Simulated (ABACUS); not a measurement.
ScS under changes of volume

One of the cells (17.233 Å³/atom); the others are scaled copies at fixed shape and fractional positions:

```
Sc S
1.0
     0.00000    2.58300    2.58300
     2.58300    0.00000    2.58300
     2.58300    2.58300    0.00000
Sc S
1 1
Direct
  0.50000 0.50000 0.50000
  0.00000 0.00000 0.00000
```

| Quantity | Value |
| --- | --- |
| Program | ABACUS 3.10.1 |
| Functional | PBE |
| Potentials or basis | PseudoDojo NC SR 0.4.1 PBE standard |
| Cutoff | 1361 eV |
| Density cutoff | 5442 eV |
| Basis | DZP LCAO (the cutoffs set its grid) |
| k mesh | 9 × 9 × 9 |
| Occupations | fermi-dirac, width 0.05 eV |
| Spin | no spin polarisation |

```tsv
volume (Å³/atom)	energy over the lowest point (meV/atom)	pressure (GPa)
16.199	?	?
16.544	33.14	8.8
16.889	17.13	6.1
17.233	6.63	3.7
17.578	1.09	1.5
17.923	0.00	-0.4
18.267	2.92	-2.2
```

Question: What does the run at 16.199 Å³/atom give?

Answer: Energy over the lowest point 55.19 meV/atom; pressure 11.8 GPa.

Worked out: A Birch-Murnaghan fit of order 3 (a polynomial in V^(-2/3)) to the other rows has its minimum at 17.84 Å³/atom with B0 = V·E''(V) = 99 GPa and B' = 4.4. It gives 55.30 meV/atom at 16.199 Å³/atom, against the run's 55.19, and -dE/dV = 11.8 GPa, against 11.8.

Energies are extrapolated to zero smearing.

Caveats: the atomic orbitals were generated for these runs and aren't a published set; the basis of atomic orbitals isn't converged, which shifts pressures, moduli and gaps.

Run times: 7 timed runs behind this (PBE equation of state; inputs of 2 atoms) took 5.3 to 6.2 s of wall time each (median 5.9 s), on 4 MPI ranks of AMD EPYC 7B13 (Zen 3). Launch command: `OMP_NUM_THREADS=1 mpirun -np 4 abacus > log`. The hosts were shared with other jobs, which can slow a run.
